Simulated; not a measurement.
## One structure, 3 elements: AlN, AlP, AlAs

Plane-wave DFT with scalar-relativistic PAW potentials, cutoff 500 eV, Γ-centred meshes chosen by cell and gap, Gaussian smearing with energies taken to zero width. Every cell was relaxed (cell and atoms) in a run of its own, within the symmetry of its start. Functional: r2SCAN.

All members share space group P6_3mc and the same sites; only the element on one set of sites changes (N, P, As). Members needn't be the stable form of their composition. Energies over the elements, where given, are against the elements' standard states in the same functional (H₂, N₂, O₂ and halogens uncorrected, Hg as a solid). The first member:

Space group P6_3mc (No. 186). a = 3.107 Å, b = 3.107 Å, c = 4.979 Å, α = 90.00°, β = 90.00°, γ = 120.00°
```csv
atom,site,symmetry,x,y,z
Al,2b,3m.,0.6667,0.3333,0.4992
N,2b,3m.,0.6667,0.3333,0.8808
```

Question: How do size, gap and binding change down the group?

Answer:
```csv
compound,V (Å³/atom),a (Å),c (Å),gap on mesh (eV),energy over elements (eV/atom)
AlN,10.40,3.107,4.979,4.88,-1.631
AlP,20.56,3.866,6.351,2.30,-0.740
AlAs,22.88,4.005,6.591,2.17,-0.618
```

Over the series the volume grows at each step down the group; the gap narrows; binding against the elements weakens. The p levels of the anion rise down the group and lift the valence band, the usual cause of such narrowing. Less electronegative, larger anions gain less from charge transfer and lattice energy, in line with the weaker binding.

An odd mesh misses points on the zone edge, so a gap read on it can be too wide.

Time and hardware: 7 timed runs behind this took 4.1 to 47 s of wall time each (median 22 s), on 1 to 8 threads of various AMD EPYC, Arm Neoverse and Intel Xeon processors (where recorded). Some hosts were shared, so the times are rough. The program was a development build.
